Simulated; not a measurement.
**BN with sulfur replacing N: Gradients around a point defect**

Defect: sulfur replacing N, cell charge +1, 54 atoms; a supercell of BN (zinc blende type, F-43m) built from a structure deposited in the COD, with the ions relaxed around the defect (PBE).

Space group F-43m (No. 216); a = 10.8450 Å.

| site | Wyckoff | site symmetry | x | y | z |
| --- | --- | --- | --- | --- | --- |
| B1 | 16e | .3m | 0.4057 | 0.0943 | 0.4057 |
| B3 | 24g | 2.mm | 0.7500 | 0.0835 | 0.7500 |
| B5 | 48h | ..m | 0.7513 | 0.9168 | 0.5832 |
| B14 | 4d | -43m | 0.7500 | 0.7500 | 0.7500 |
| B18 | 16e | .3m | 0.0833 | 0.5833 | 0.9167 |
| S | 4a | -43m | 0.5000 | 0.0000 | 0.5000 |
| N29 | 48h | ..m | 0.6687 | 0.0003 | 0.6687 |
| N32 | 16e | .3m | 0.8334 | 0.8334 | 0.6666 |
| N36 | 16e | .3m | 0.1666 | 0.6666 | 0.8334 |
| N42 | 24f | 2.mm | 0.0000 | 0.6665 | 0.0000 |

One atom of each set is listed; the run and its k-mesh use a cell of 54 atoms with edges of 7.67, 7.67, 7.67 Å.

Level of theory: DFT, PBE, plane waves and PAW (field gradients read without the response of the frozen cores, which leaves them typically 4 to 6 % off), scalar-relativistic, 420 eV cutoff, Γ-centred 4×4×4 k-points, Fermi–Dirac smearing 0.01 eV, cell charge +1.

V_zz is the principal component of the electric field gradient with the largest magnitude, η = (V_xx − V_yy)/V_zz and C_Q = eQV_zz/h.

Moments used: Q(33S) = -69.40 mb; Q(11B) = 40.59 mb; Q(14N) = 20.44 mb.

Q: What gradients do the nuclei at and around the defect feel?

A: The run is not spin-polarised.

```csv
site,atoms alike,distance (Å),to the next image (Å),V_zz (10²¹ V/m²),η,C_Q (MHz)
S,1,0.00,7.67,0.00,–,0
B1,4,1.77,6.31,0.70,0.00,0.688
N29,12,2.59,5.08,0.97,0.79,0.478
B5,12,3.01,5.34,-0.20,0.64,-0.195
N42,6,3.62,5.72,0.12,0.43,0.059
B3,6,3.94,3.94,-0.11,0.27,-0.112
N36,4,4.43,4.43,-0.051,0.00,-0.025
N32,4,4.43,4.43,0.030,0.00,0.015
B14,1,4.70,4.70,0.00,–,0
B18,4,4.70,4.70,<0.005,–,≈0
```

In the pure host every site is cubic and has no gradient, so all of these come from the defect and its images; values under about 0.05 can also be noise of the relaxation.

The impurity has 4 B at 1.77 Å.

The defect repeats with the cell of 54 atoms, so it feels its images. B3, N36, N32, B14 and B18 lie about as near to a second image as to the first, so V_zz and η there (zeros too) aren't those beside a lone defect. The relaxation keeps the site symmetry -43m of the start, so the impurity can't leave its site; a start off the site could end lower. A uniform background compensates the cell's charge. The cell keeps the host's lattice, and with the defect in it the PBE pressure is 16 GPa (in a charged cell this depends on the convention for the mean potential).

The run behind this (54 atoms in its input) took 90 s on 4 threads of Arm Neoverse V1, with a peak memory of 1.6 GiB. Launch command: `dft run input.yaml --threads 4 --pin off --max-ram 8192MiB --backend cpu --events-out ev --progress --plain --runs-dir out`. The machine was shared, and the program was a development build.
